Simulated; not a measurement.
**CuPd (Skaergaardite): the effect of functional**

The system is CuPd (Skaergaardite).

```xyz
2
Lattice="3.0078 0.0000 0.0000 0.0000 3.0078 0.0000 0.0000 0.0000 3.0078" Properties=species:S:1:pos:R:3 pbc="T T T"
Pd    1.5039    1.5039    1.5039
Cu    0.0000    0.0000    0.0000
```

The cell isn't the ideal one: volume scaled by 1.02.

Alike in all runs:

| Property | Result |
| --- | --- |
| Program | unnamed code |
| Task | single point |
| Potentials or basis | all-electron LAPW, scalar-relativistic |
| Cutoff | 292 eV (chosen from the basis error) |
| Basis error allowed | 0.001 eV/atom |
| k mesh | 9 × 9 × 9 |
| Occupations | fermi-dirac, width 0.05 eV |
| Spin | no spin polarisation |

| functional | pressure (GPa) |
| --- | --- |
| LDA | ? |
| PBEsol | -7.6 |
| r2SCAN | -4.4 |

**Question.** What does the run with functional LDA give?

**Answer.** Pressure -13.3 GPa.

Wall time of the runs with 2 atoms in the input: LDA single point, 7.3 s; PBEsol single point, 7.3 s; r2SCAN single point, 11 s. They ran on one thread of Intel Xeon 6975P-C (Granite Rapids). This isn't a like-for-like benchmark. The hosts were shared, and the program was a development build.
